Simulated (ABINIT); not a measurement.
# Al2Au (Fm-3m) in ABINIT: notebook, part 2 of 2

ABINIT 10.8.3 (patched build). The steps go on from the part before.

## (4) Equation of state, AM05

Contents of run.abi:

```
# Datasets: one volume each
ndtset 7
getwfk -1
scalecart1 3*0.9795861087
scalecart2 3*0.9864848297
scalecart3 3*0.9932883884
scalecart4 3*1.0000000000
scalecart5 3*1.0066227096
scalecart6 3*1.0131594038
scalecart7 3*1.0196128224

# Pseudopotentials
pp_dirpath "./"
pseudos "Au.GGA_PBE-JTH.xml, Al.GGA_PBE-JTH.xml"

# Structure
acell 4.2426406871 4.2426406871 4.2426406871 Angstrom
rprim
     0.0000000000     0.7071067812     0.7071067812
     0.7071067812     0.0000000000     0.7071067812
     0.7071067812     0.7071067812     0.0000000000
ntypat 2
znucl 79 13
natom 3
typat 1 2 2
xred
     0.0000000000     0.0000000000     0.0000000000
     0.7500000000     0.7500000000     0.7500000000
     0.2500000000     0.2500000000     0.2500000000

# Plane-wave basis
ecut 24.0
pawecutdg 46.0
pawxcdev 0

# k points
kptopt 1
ngkpt 8 8 8
nshiftk 1
shiftk 0.0 0.0 0.0

# Exchange and correlation
ixc -120135

# Bands and occupations
nband 13
occopt 3
tsmear 0.00183747

# SCF cycle
nstep 100
tolvrs 1.0e-9

# Output
iomode 3
prtwf 1
prtden 0
prteig 0
prtebands 0
enunit 1
```

Potentials or basis: JTH PAW PBE v2.0.

Started as:

```bash
> abinit run.abi > log 2>&1
```

run.abo:

```text
.Version 10.8.3 of ABINIT
 DATASET    1 : space group Fm -3 m (#225); Bravais cF (face-center cubic)
================================================================================
 Values of the parameters that define the memory need for DATASET  1.
     intxc =       0    ionmov =       0      iscf =      17    lmnmax =      18
     lnmax =       6     mgfft =      36  mpssoang =       3    mqgrid =    3001
     natom =       3  nloc_mem =       2    nspden =       1   nspinor =       1
    nsppol =       1      nsym =      48    n1xccc =       1    ntypat =       2
    occopt =       3   xclevel =       2
       mpw =        1936          nfft =       46656          nkpt =          29
 PAW method is used; the additional fine FFT grid is defined by:
   mgfftf=        48    nfftf =    110592
================================================================================
================================================================================
[... 71 lines left out ...]
 DATASET    7 : space group Fm -3 m (#225); Bravais cF (face-center cubic)
[... 1558 lines left out ...]
                       2.1791668275E-31 -8.4053577632E-31  3.4244050146E-31
            fcart4    -0.0000000000E+00 -0.0000000000E+00 -0.0000000000E+00
[... 52 lines left out ...]
           xangst3     0.0000000000E+00  0.0000000000E+00  0.0000000000E+00
                       4.4697977479E+00  4.4697977479E+00  4.4697977479E+00
                       1.4899325826E+00  1.4899325826E+00  1.4899325826E+00
           xangst4     0.0000000000E+00  0.0000000000E+00  0.0000000000E+00
                       4.5000000001E+00  4.5000000001E+00  4.5000000001E+00
                       1.5000000000E+00  1.5000000000E+00  1.5000000000E+00
           xangst5     0.0000000000E+00  0.0000000000E+00  0.0000000000E+00
                       4.5298021933E+00  4.5298021933E+00  4.5298021933E+00
                       1.5099340644E+00  1.5099340644E+00  1.5099340644E+00
           xangst6     0.0000000000E+00  0.0000000000E+00  0.0000000000E+00
                       4.5592173172E+00  4.5592173172E+00  4.5592173172E+00
                       1.5197391057E+00  1.5197391057E+00  1.5197391057E+00
           xangst7     0.0000000000E+00  0.0000000000E+00  0.0000000000E+00
                       4.5882577009E+00  4.5882577009E+00  4.5882577009E+00
                       1.5294192336E+00  1.5294192336E+00  1.5294192336E+00
             xred      0.0000000000E+00  0.0000000000E+00  0.0000000000E+00
                       7.5000000000E-01  7.5000000000E-01  7.5000000000E-01
                       2.5000000000E-01  2.5000000000E-01  2.5000000000E-01
 Calculation completed.
```

Wall time 6.8 min (1 thread of Arm Neoverse V1, shared host); peak memory 0.18 GiB.

Results:

```
Equilibrium volume                      : 17.98 Å³/atom
Bulk modulus                            : 115 GPa
Pressure derivative of the bulk modulus : 5.0
```

Energy against volume, from the lowest point:
| volume (Å³/atom) | energy (meV/atom) |
| --- | --- |
| 16.920 | 25.41 |
| 17.280 | 10.63 |
| 17.640 | 2.41 |
| 18.000 | 0.00 |
| 18.360 | 2.74 |
| 18.720 | 10.06 |
| 19.080 | 21.43 |

Caveat: pressures at fixed basis lie under the slope of the energies; the PAW data sets were made with another functional, which shifts forces and pressure a little. Spin-orbit coupling is left out, which matters for the levels of Au.

## (5) Equation of state, revPBE

run.abi: that of step 4 with these lines changed.

```diff
@@ -42,3 +42,3 @@
 # Exchange and correlation
-ixc -120135
+ixc 14
```

Potentials or basis: JTH PAW PBE v2.0.

Started as:

```bash
> abinit run.abi > log 2>&1
```

run.abo:

```text
.Version 10.8.3 of ABINIT
 DATASET    1 : space group Fm -3 m (#225); Bravais cF (face-center cubic)
================================================================================
 Values of the parameters that define the memory need for DATASET  1.
     intxc =       0    ionmov =       0      iscf =      17    lmnmax =      18
     lnmax =       6     mgfft =      36  mpssoang =       3    mqgrid =    3001
     natom =       3  nloc_mem =       2    nspden =       1   nspinor =       1
    nsppol =       1      nsym =      48    n1xccc =       1    ntypat =       2
    occopt =       3   xclevel =       2
       mpw =        1936          nfft =       46656          nkpt =          29
 PAW method is used; the additional fine FFT grid is defined by:
   mgfftf=        48    nfftf =    110592
================================================================================
================================================================================
[... 71 lines left out ...]
 DATASET    7 : space group Fm -3 m (#225); Bravais cF (face-center cubic)
[... 1609 lines left out ...]
                      -9.3392864035E-32  1.5565477339E-31  2.1895288505E-47
            fcart4    -0.0000000000E+00 -0.0000000000E+00 -0.0000000000E+00
[... 52 lines left out ...]
           xangst3     0.0000000000E+00  0.0000000000E+00  0.0000000000E+00
                       4.4697977479E+00  4.4697977479E+00  4.4697977479E+00
                       1.4899325826E+00  1.4899325826E+00  1.4899325826E+00
           xangst4     0.0000000000E+00  0.0000000000E+00  0.0000000000E+00
                       4.5000000001E+00  4.5000000001E+00  4.5000000001E+00
                       1.5000000000E+00  1.5000000000E+00  1.5000000000E+00
           xangst5     0.0000000000E+00  0.0000000000E+00  0.0000000000E+00
                       4.5298021933E+00  4.5298021933E+00  4.5298021933E+00
                       1.5099340644E+00  1.5099340644E+00  1.5099340644E+00
           xangst6     0.0000000000E+00  0.0000000000E+00  0.0000000000E+00
                       4.5592173172E+00  4.5592173172E+00  4.5592173172E+00
                       1.5197391057E+00  1.5197391057E+00  1.5197391057E+00
           xangst7     0.0000000000E+00  0.0000000000E+00  0.0000000000E+00
                       4.5882577009E+00  4.5882577009E+00  4.5882577009E+00
                       1.5294192336E+00  1.5294192336E+00  1.5294192336E+00
             xred      0.0000000000E+00  0.0000000000E+00  0.0000000000E+00
                       7.5000000000E-01  7.5000000000E-01  7.5000000000E-01
                       2.5000000000E-01  2.5000000000E-01  2.5000000000E-01
 Calculation completed.
```

Wall time 6.2 min (1 thread of Arm Neoverse V1, shared host); peak memory 0.18 GiB.

Results:

* Equilibrium volume: 18.76 Å³/atom
* Bulk modulus: 100 GPa
* Pressure derivative of the bulk modulus: 5.0

Energy against volume, from the lowest point:
| volume (Å³/atom) | energy (meV/atom) |
| --- | --- |
| 16.920 | 68.89 |
| 17.280 | 42.68 |
| 17.640 | 23.40 |
| 18.000 | 10.31 |
| 18.360 | 2.70 |
| 18.720 | 0.00 |
| 19.080 | 1.66 |

Caveat: pressures at fixed basis lie under the slope of the energies; the PAW data sets were made with another functional, which shifts forces and pressure a little.

## (6) Overview

| level | V0 of scaled cells (Å³/atom) | B0 (GPa) |
| --- | --- | --- |
| RPBE | 18.84 | 98 |
| BLYP | - | - |
| AM05 | 17.98 | 115 |
| revPBE | 18.76 | 100 |

Alike in all rows: task equation of state; potentials or basis JTH PAW PBE v2.0; no spin polarisation; cell as given; k mesh 8 × 8 × 8; cutoff (eV) 653; smearing fermi-dirac 0.05 eV.

Caveats: pressures at fixed basis lie under the slope of the energies; the PAW data sets were made with another functional, which shifts forces and pressure a little; the minimum lies near or beyond the end of the volumes run (some runs).

Absolute energies hang on the potentials; compare differences alone.
